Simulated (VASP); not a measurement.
Runs of VASP 6.6.1 on YSb. It takes space group Fm-3m (No. 225, cubic). The conventional cell has a = 6.190 Å, b = 6.190 Å, c = 6.190 Å, α = 90.00°, β = 90.00°, γ = 90.00°. Sb (site symmetry m-3m) is surrounded by 6 Y at 3.10 Å. Y (site symmetry m-3m) is surrounded by 6 Sb at 3.10 Å. 

| level | k mesh | grid for exact exchange (PRECFOCK) | mesh quality | gap on the mesh (eV) | pressure (GPa) | relaxed volume (Å³/atom) |
| --- | --- | --- | --- | --- | --- | --- |
| vdW-DF | 8 × 8 × 8 | - | not flagged | none | 0.0 | (b) |
| optPBE-vdW | 8 × 8 × 8 | - | not flagged | none | 0.0 | 30.15 |
| vdW-DF2 | 8 × 8 × 8 | - | not flagged | none | 0.0 | (c) |
| vdW-DF-cx | 8 × 8 × 8 | - | not flagged | none | 0.0 | 28.88 |
| optB86b-vdW | 8 × 8 × 8 | - | not flagged | none | 0.0 | 29.24 |
| HSE03 | 4 × 4 × 4 | Fast | coarse | none | 0.0 | 29.46 |
| optB88-vdW | 8 × 8 × 8 | - | not flagged | none | 0.0 | (a) |
| rev-vdW-DF2 | 8 × 8 × 8 | - | not flagged | none | 0.0 | 29.30 |

Alike in all rows: task relaxation of cell and atoms; potentials or basis VASP PAW PBE potentials, release 64 (Sb, Y_sv); no spin polarisation; cell relaxed; cutoff (eV) 600; smearing fermi-dirac 0.05 eV.

Task: Estimate the missing entries.

Result: (a) 29.72; (b) 31.10; (c) 32.19.

Caveats: some runs use coarse meshes; the PAW data sets were made with another functional, which shifts forces and pressure a little.

A k mesh can miss the band edges, and the runs leave out spin-orbit coupling on Sb, Y.

A gap of «none» marks a metal or a gap under the smearing width.

Runs at the PBE level aren't shown here.

Cost: 8 timed runs behind this (inputs of 2 atoms) took 4 to 21 min of wall time each (median 5.3 min), on one MPI rank of Intel Xeon Platinum 8259CL (Skylake/Cascade Lake). Among them: optB88-vdW cell relaxation, 4 min; optB86b-vdW cell relaxation, 4.5 min; vdW-DF cell relaxation, 5.3 min; vdW-DF-cx cell relaxation, 5.4 min; rev-vdW-DF2 cell relaxation, 13 min; HSE03 cell relaxation, 21 min. Launch command: `mpirun -np 1 vasp_std > vasp.out`. This isn't a like-for-like benchmark. The hosts were shared with other jobs.
